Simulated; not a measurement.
# BaZn2As2: band structure with PBEsol

**Measured values to compare with.**

From “Narrow Bandgap in beta-BaZn2As2 and Its Chemical Origins”, 2015, arxiv:1502.03522, for a ceramic of BaZn2As2: band gap 0.23 eV.

BaZn2As2:

```
Ba As Zn
1.0
    -2.05379    2.05379    6.81097
     2.05379   -2.05379    6.81097
     2.05379    2.05379   -6.81097
Ba As Zn
1 2 2
Direct
  0.00000 0.00000 0.00000
  0.36139 0.36139 0.00000
  0.63861 0.63861 0.00000
  0.25000 0.75000 0.50000
  0.75000 0.25000 0.50000
```

The cell is a database's computed one.

```
Program             : unnamed code
Task                : band structure
Functional          : PBEsol
Potentials or basis : all-electron LAPW, scalar-relativistic
Cutoff              : 263 eV (chosen from the basis error)
Basis error allowed : 0.002 eV/atom
k mesh              : 9 × 9 × 9
Occupations         : fermi-dirac, width 0.05 eV
Spin                : no spin polarisation
```

- Pressure: -1.5 GPa
- Largest force: 0.207 eV/Å
- Band gap along the path: none (metal or under the smearing width)

Forces in eV/Å, atoms in the order of the input:
```
Ba   0.000  0.000  0.000
As   0.000  0.000  0.207
As   0.000  0.000 -0.207
Zn   0.000  0.000  0.000
Zn   0.000  0.000  0.000
```

Stress tensor (GPa, compression positive):
```
-1.40  0.00  0.00
 0.00 -1.40  0.00
 0.00  0.00 -1.75
```

Levels at the corners of the path, in eV from the Fermi level:
| point | band 54 | band 55 | band 56 | band 57 | band 58 | band 59 | band 60 | band 61 |
| --- | --- | --- | --- | --- | --- | --- | --- | --- |
| Γ | -2.44 | -0.09 | -0.09 | 0.14 | 0.32 | 0.69 | 1.25 | 2.12 |
| X | -3.67 | -3.31 | -2.64 | -2.26 | 1.08 | 1.64 | 2.84 | 3.55 |
| Y | -3.65 | -3.27 | -2.69 | -2.27 | 1.21 | 1.78 | 2.80 | 3.58 |
| S | -2.00 | -1.33 | -1.14 | -0.55 | 0.62 | 1.57 | 1.99 | 2.98 |
| Γ | -2.44 | -0.09 | -0.09 | 0.14 | 0.32 | 0.69 | 1.25 | 2.12 |
| Z | -2.25 | -2.25 | -0.39 | -0.39 | -0.18 | 0.80 | 2.11 | 3.26 |
| S1 | -2.00 | -1.33 | -1.14 | -0.55 | 0.62 | 1.57 | 1.99 | 2.98 |
| N | -1.75 | -1.64 | -1.21 | -0.72 | 0.93 | 1.77 | 2.35 | 2.81 |

Wall time 120 s on 4 threads of Intel(R) Xeon(R) Processor @ 2.50GHz (Skylake/Cascade Lake), with other jobs on the host, peak memory 1.2 GiB.

Against the measured gap of BaZn2As2, 0.23 eV (ceramic; “Narrow Bandgap in beta-BaZn2As2 and Its Chemical Origins”, 2015, arxiv:1502.03522), the calculated 0.00 eV is off by -0.23 eV. Spin-orbit coupling on As, Ba is left out. The value is that of PBEsol, without temperature or zero-point motion. Semilocal functionals fall short of measured gaps as a rule. The cell is a database's relaxed one, not the measured one, which moves gaps too.

Caveat: spin-orbit coupling is left out, which moves the levels of the heavy elements.
